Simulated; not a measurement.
# Two states of MgCrF$_{6}$

```xyz
16
Lattice="0.0000 2.9273 8.7263 -2.5351 -1.4637 8.7263 2.5351 -1.4637 8.7263" Properties=species:S:1:pos:R:3 pbc="T T T"
Cr    0.0000    0.0000    0.0000
Cr    0.0000    0.0000   13.0895
F    -1.0394   -1.2002    7.6792
F     1.4957    0.2635   12.0424
F     1.5591   -0.3000    7.6792
F    -0.9760    1.1636   12.0424
F    -0.5197   -1.4271   12.0424
F    -0.5197    1.5003    7.6792
F    -1.4957   -0.2635   14.1367
F     1.0394    1.2002   18.4998
F     0.9760   -1.1636   14.1367
F    -1.5591    0.3001   18.4998
F     0.5197   -1.5002   18.4998
F     0.5197    1.4271   14.1367
Mg    0.0000    0.0000    6.5448
Mg    0.0000    0.0000   19.6343
```

Level: PBE, with U_eff = 1.82 eV on Cr d (atomic projectors); 420 eV; 4×4×4 Γ-centred mesh; fermi-dirac occupations (width 0.1 eV); the program, fixed geometry.

State A: Cr1 up, Cr2 down (collinear spin). State B: Cr1 up, Cr2 up (collinear spin).

Problem. Which state is lower, and how do they differ?

Solution. They are level within 1 meV an atom.

| state | free energy (meV/atom) | largest moment in a small sphere (μB) | net moment (μB/cell) | gap on mesh (eV) | pressure (GPa) | largest force (eV/Å) |
| --- | --- | --- | --- | --- | --- | --- |
| A | 0.5 | 1.65 | 0.00 | 0.44 | 3.9 | 0.49 |
| B | 0.0 | 1.66 | 4.00 | 0.35 | 3.9 | 0.48 |

Origin: a database entry at a rescaled volume.

Run times: two timed runs behind this (inputs of 16 atoms) took 2.5 min of wall time each, on 2 threads (processor not recorded). The program was a development build.
